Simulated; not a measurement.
Runs of the program on CrSBr. Symmetry: Pmmn, No. 59, orthorhombic system. Conventional cell: a = 3.540 Å, b = 4.755 Å, c = 8.394 Å, α = 90.00°, β = 90.00°, γ = 90.00°. Around Br (site symmetry mm2) lie 2 Cr at 2.51 Å. Around Cr (site symmetry mm2) lie 4 S at 2.39 to 2.42 Å and 2 Br at 2.51 Å. Around S (site symmetry mm2) lie 4 Cr at 2.39 to 2.42 Å. The cell is a database's computed one.

```tsv
task	spin	cell	k mesh	smearing	points for each segment of the path	gap on the mesh (eV)	pressure (GPa)	moment (μB)	largest force (eV/Å)
band structure	non-collinear, ferromagnetic start, SOC	as given	6 × 5 × 3	fermi-dirac 0.05 eV	14	0.42	0.2	6.00	0.14
relaxation of cell and atoms	collinear, ferromagnetic start	relaxed	8 × 6 × 3	fermi-dirac 0.05 eV	-	(a)	0.0	6.00	-
band structure	collinear, ferromagnetic start	as given	8 × 6 × 3	fermi-dirac 0.05 eV	14	0.43	0.2	6.00	0.14
single point	collinear, ferromagnetic start	as given	8 × 6 × 3	gaussian 0.011 eV	-	0.43	0.2	6.00	0.14
```

Alike in all rows: level PBE; potentials or basis built-in PAW; cutoff (eV) 420.

Problem. Fill in the values left out.

Solution. (a) 0.48.

Caveats: odd divisions of the mesh miss points on the zone boundary, where band edges often lie, so the gap on the mesh can be too wide (some runs); the thresholds are loose for stress (some runs); the plane-wave basis is chosen anew once the cell has moved, so the energies of steps on either side of that aren't comparable (some runs); this functional lacks dispersion, which binds the layers, so the pressure and a relaxed spacing across them are unreliable (some runs).

A k mesh can miss the band edges, and rows without SOC leave out spin-orbit coupling on Br.

Wall-clock times with 6 atoms in the input: PBE single point, 18 s; PBE band structure, 43 s; PBE cell relaxation, 2.3 min; PBE band structure with spin-orbit coupling, 4.2 min. They ran on 2 threads of Intel Xeon Platinum 8175M (Skylake/Cascade Lake). Launch command: `dft run input.yaml --threads 2 --pin off --max-ram 5632MiB --backend cpu --events-out ev --progress --plain --runs-dir out`. This isn't a like-for-like benchmark. The hosts were shared with other jobs. The program was a development build.
